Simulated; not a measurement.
Input and command of a plane-wave DFT calculation:

```yaml
crystal:
  lattice:
    - [5.6957, 0.0, 0.0]
    - [0.0, 11.85, 0.0]
    - [-2.9941617838, 0.0, 8.0726139021]
  atoms:
    - { symbol: H, position: [0.0957, 0.6349, 0.4049] }
    - { symbol: H, position: [0.9043, 0.1349, 0.0951] }
    - { symbol: H, position: [0.9043, 0.3651, 0.5951] }
    - { symbol: H, position: [0.0957, 0.8651, 0.9049] }
    - { symbol: H, position: [0.3708, 0.5898, 0.4832] }
    - { symbol: H, position: [0.6292, 0.0898, 0.0168] }
    - { symbol: H, position: [0.6292, 0.4102, 0.5168] }
    - { symbol: H, position: [0.3708, 0.9102, 0.9832] }
    - { symbol: C, position: [0.2859, 0.6401, 0.2425] }
    - { symbol: C, position: [0.7141, 0.1401, 0.2575] }
    - { symbol: C, position: [0.7141, 0.3599, 0.7575] }
    - { symbol: C, position: [0.2859, 0.8599, 0.7425] }
    - { symbol: C, position: [0.2227, 0.5892, 0.3839] }
    - { symbol: C, position: [0.7773, 0.0892, 0.1161] }
    - { symbol: C, position: [0.7773, 0.4108, 0.6161] }
    - { symbol: C, position: [0.2227, 0.9108, 0.8839] }
    - { symbol: Cl, position: [0.4212, 0.77469, 0.3103] }
    - { symbol: Cl, position: [0.5788, 0.27469, 0.1897] }
    - { symbol: Cl, position: [0.5788, 0.22531, 0.6897] }
    - { symbol: Cl, position: [0.4212, 0.72531, 0.8103] }
    - { symbol: Cl, position: [0.0107, 0.65811, 0.0659] }
    - { symbol: Cl, position: [0.9893, 0.15811, 0.4341] }
    - { symbol: Cl, position: [0.9893, 0.34189, 0.9341] }
    - { symbol: Cl, position: [0.0107, 0.84189, 0.5659] }
    - { symbol: Cl, position: [0.5053, 0.55792, 0.191] }
    - { symbol: Cl, position: [0.4947, 0.05792, 0.309] }
    - { symbol: Cl, position: [0.4947, 0.44208, 0.809] }
    - { symbol: Cl, position: [0.5053, 0.94208, 0.691] }
    - { symbol: Cl, position: [0.1124, 0.44924, 0.3409] }
    - { symbol: Cl, position: [0.8876, 0.94924, 0.1591] }
    - { symbol: Cl, position: [0.8876, 0.55076, 0.6591] }
    - { symbol: Cl, position: [0.1124, 0.05076, 0.8409] }
basis:
  ecutwfc: 420
kpoints:
  mp_grid: { grid: [4, 2, 2] }
hamiltonian:
  xc: pbe
  dispersion: d3bj
scf:
  occupations: { method: gaussian, width: 0.1 }
output:
  forces: true
  stress: true
  eigenvalues: true
```

```bash
dft run input.yaml --threads 8 --pin off --max-ram 16384MiB --backend cpu --events-out ev --progress --plain --runs-dir out
```

Processor: Intel(R) Xeon(R) Platinum 8488C (Sapphire Rapids), 8 threads, on a host shared with other jobs.

Q: How long does it run, and how much memory does it take?

A: About 6.9 s on 8 threads of Intel(R) Xeon(R) Platinum 8488C (Sapphire Rapids) (shared host), peak memory 2.9 GiB. It solves 108 bands at 12 k points (the mesh reduced by the symmetry that the task leaves, which can be less than the crystal's) with about 10681 plane waves, in 7 SCF iterations.